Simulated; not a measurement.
Input and command of a calculation (plane waves; scalar-relativistic PAW potentials unless the input names others):

```yaml
crystal:
  lattice:
    - [3.3070309669, 0.0, 0.0]
    - [-1.6535154834, 2.8639728284, 0.0]
    - [0.0, 0.0, 11.0341401413]
  atoms:
    - { symbol: Sb, position: [0.0, 0.0, 0.0] }
    - { symbol: Sb, position: [0.3333333333, 0.6666666667, 0.25] }
    - { symbol: Sb, position: [0.0, 0.0, 0.5] }
    - { symbol: Sb, position: [0.6666666667, 0.3333333333, 0.75] }
basis:
  ecutwfc: 420
kpoints:
  mp_grid: { grid: [12, 12, 4] }
hamiltonian:
  xc: pbe
  dispersion: d3bj
scf:
  occupations: { method: gaussian, width: 2.0 }
  max_iter: 50
output:
  forces: true
  eigenvalues: true
  stress: true
```

```bash
dft run input.yaml --threads 1 --pin off --max-ram 2560MiB --backend cpu --events-out ev --progress --plain --runs-dir out
```

Abridged log:
```
Basis set: ecut = 420 eV, 2101 PW (Γ), exchange–correlation on 48×48×150 points (8 copies of the dense FFT grid, shifted against one another)
Bands: 47, of which v1, the nominal top of the filled ones, is band 30 counted from 1 (29 counted from 0)
Symmetry: 24 space group operations
k-points: 57 of 576
SCF iter   1: F=—  HF=-25941.471006 eV  |F-HF|=—  |Δ(HF+E_count)|=         —  Δρ=1.43e-3  dr2=1.93e-3  ethr=1.77e-3  ⟨swp⟩=14.0  Hψ=15564  notcnv=0
SCF iter   2: F=—  HF=-25941.471152 eV  |F-HF|=—  |Δ(HF+E_count)|=   1.46e-4  Δρ=7.19e-4  dr2=3.76e-4  ethr=3.22e-6  ⟨swp⟩=2.6  Hψ=5180  notcnv=0
SCF iter   3: F=—  HF=-25941.471313 eV  |F-HF|=—  |Δ(HF+E_count)|=   1.61e-4  Δρ=3.51e-4  dr2=1.17e-4  ethr=6.27e-7  ⟨swp⟩=1.0  Hψ=2627  notcnv=0
SCF iter   4: F=—  HF=-25941.471340 eV  |F-HF|=—  |Δ(HF+E_count)|=   2.65e-5  Δρ=7.83e-5  dr2=7.87e-6  ethr=1.95e-7  ⟨swp⟩=2.0  Hψ=3054  notcnv=0
SCF iter   5: F=—  HF=-25941.471336 eV  |F-HF|=—  |Δ(HF+E_count)|=   3.99e-6  Δρ=2.14e-5  dr2=4.53e-7  ethr=1.31e-8  ⟨swp⟩=2.3  Hψ=4141  notcnv=0
SCF iter   6: F=-25941.471336 eV  HF=-25941.471336 eV  |F-HF|=4.82e-9  |Δ(HF+E_count)|=   9.78e-8  Δρ=3.18e-6  dr2=1.12e-8  ethr=1.67e-10  ⟨swp⟩=11.0  Hψ=11972  notcnv=0
SCF 1 converged in 6 iterations: F = -25941.471336 eV  dr2 = 1.12e-8
SCF converged after 6 iterations
Free energy (F): -25941.471336 eV
Harris-Foulkes:  -25941.471336 eV  (|F-HF|=4.82e-9)
Internal energy: -25936.357403 eV  (E = F + TS)
E sigma→0 (E₀):  -25938.914369 eV
Entropy (-TS):   -5.113933 eV (-1278.483 meV/atom)
Fermi energy:    12.092233 eV
  E_disp       = -2.162978  (pairwise vdW)
--- Forces (eV/Å), atoms counted from 1 ---
  atom   1  Sb     0.00000000     0.00000000     0.00000000
  atom   2  Sb     0.00000000     0.00000000     0.00000000
  atom   3  Sb     0.00000000     0.00000000     0.00000000
  atom   4  Sb     0.00000000     0.00000000     0.00000000
--- Stress (GPa, compression-positive) ---
        3.811846       0.000000       0.000000
        0.000000       3.811846       0.000000
        0.000000       0.000000       2.710370
  P = ⅓ Tr σ = 3.4447 GPa (34.447 kbar)
```

Problem. Find the fault.

Solution. The fault is a smearing of electronvolts (scf.occupations: {"method": "gaussian", "width": 0.1} → {"method": "gaussian", "width": 2.0}, the first being the value of the sound run). Setting it back cures it. The run converged all the same, with an energy at zero smearing 1.73 meV/atom above the reference's, pressure 3.44 GPa, largest force 0.000 eV/Å, no gap on the mesh, so convergence alone doesn't show that an input is right. A reference run on usual settings, whose relaxation ended at this geometry, converged, and the end of its own relaxation has pressure 0.04 GPa, largest force 0.000 eV/Å, no gap on the mesh.

Time: 6.4 s on 1 thread of Intel(R) Xeon(R) 6975P-C (Granite Rapids), on a shared host, peak memory 0.51 GiB.